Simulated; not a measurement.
An 8-atom cell of ScF₃ (Pm-3m) from a materials database, relaxed with r2SCAN. It is cubic, Pm-3m (No. 221); conventional cell a = 4.030 Å, 16.36 Å³ an atom. Sc has 6 F at 2.01 Å; F has 2 Sc at 2.01 Å. The runs used a cell of 8 atoms, 2 times the primitive one, so meshes, points and the kind of gap refer to a folded zone.

4 runs of the program on this cell differ in the functional (and in the settings that go with it). Levels are in eV from each run's valence top; v1 is the last filled band, c1 the first empty one.

Run A, mean stress +2.3 GPa (compression positive):

| point | v5 | v3 | v1 | c1 | c2 | c3 |
| --- | --- | --- | --- | --- | --- | --- |
| Γ | -0.52 | 0.00 | 0.00 | 6.28 | 6.28 | 6.28 |
| H₂ | -0.78 | -0.77 | -0.24 | 6.73 | 6.73 | 7.14 |
| T | -0.41 | -0.41 | -0.29 | 7.05 | 7.05 | 7.09 |
| S₀ | -0.85 | -0.53 | -0.11 | 6.55 | 7.02 | 7.03 |
| F | -0.91 | -0.53 | 0.00 | 6.31 | 7.12 | 7.12 |

Run B, mean stress 0.0 GPa (compression positive):

| point | v5 | v3 | v1 | c1 | c2 | c3 |
| --- | --- | --- | --- | --- | --- | --- |
| Γ | -0.52 | 0.00 | 0.00 | 6.99 | 6.99 | 6.99 |
| H₂ | -0.78 | -0.77 | -0.24 | 7.44 | 7.44 | 7.84 |
| T | -0.41 | -0.41 | -0.29 | 7.75 | 7.75 | 7.79 |
| S₀ | -0.84 | -0.53 | -0.11 | 7.26 | 7.72 | 7.74 |
| F | -0.91 | -0.53 | 0.00 | 7.02 | 7.82 | 7.82 |

Run C, mean stress -4.1 GPa (compression positive):

| point | v5 | v3 | v1 | c1 | c2 | c3 |
| --- | --- | --- | --- | --- | --- | --- |
| Γ | -0.54 | 0.00 | 0.00 | 6.15 | 6.15 | 6.15 |
| H₂ | -0.80 | -0.80 | -0.25 | 6.63 | 6.63 | 7.06 |
| T | -0.42 | -0.42 | -0.29 | 6.96 | 6.96 | 7.00 |
| S₀ | -0.87 | -0.54 | -0.12 | 6.44 | 6.94 | 6.95 |
| F | -0.94 | -0.54 | 0.00 | 6.19 | 7.04 | 7.04 |

Run D, mean stress +0.3 GPa (compression positive):

| point | v5 | v3 | v1 | c1 | c2 | c3 |
| --- | --- | --- | --- | --- | --- | --- |
| Γ | -0.51 | 0.00 | 0.00 | 8.80 | 8.80 | 8.80 |
| H₂ | -0.81 | -0.78 | -0.25 | 9.29 | 9.29 | 9.73 |
| T | -0.43 | -0.43 | -0.31 | 9.63 | 9.63 | 9.68 |
| S₀ | -0.86 | -0.55 | -0.12 | 9.10 | 9.60 | 9.61 |
| F | -0.95 | -0.54 | 0.00 | 8.84 | 9.71 | 9.71 |

**Question.** Match the runs to LDA, PBE, r2SCAN, HSE06.

**Answer.** A is PBE, B is r2SCAN, C is LDA, D is HSE06. In order of the gap: LDA 6.15, PBE 6.28, r2SCAN 6.99, HSE06 8.80 eV. The stress vanishes for r2SCAN, which relaxed the cell.

Spin-unpolarised throughout; all numbers are computed.

The program warns that its thresholds are loose for a hybrid's stress.

The meshes of the hybrids are coarse, so their gaps aren't converged to the digits shown.

Wall times with 8 atoms in the input: LDA single point, 4.8 s on 2 threads; PBE band structure, 7.1 s on 2 threads; r2SCAN single point, 9.8 s on 2 threads; r2SCAN relaxation, 29 s on 2 threads; PBE relaxation, 37 s on 2 threads; HSE06 single point, 2.1 min on one NVIDIA H100 GPU, with 2 threads. They ran on 2 threads of AMD EPYC 7R13 (Zen 3), plus one NVIDIA H100 GPU for one of the runs. The times give a sense of scale, and aren't a controlled comparison. The hosts were shared with other jobs. The program was a development build.
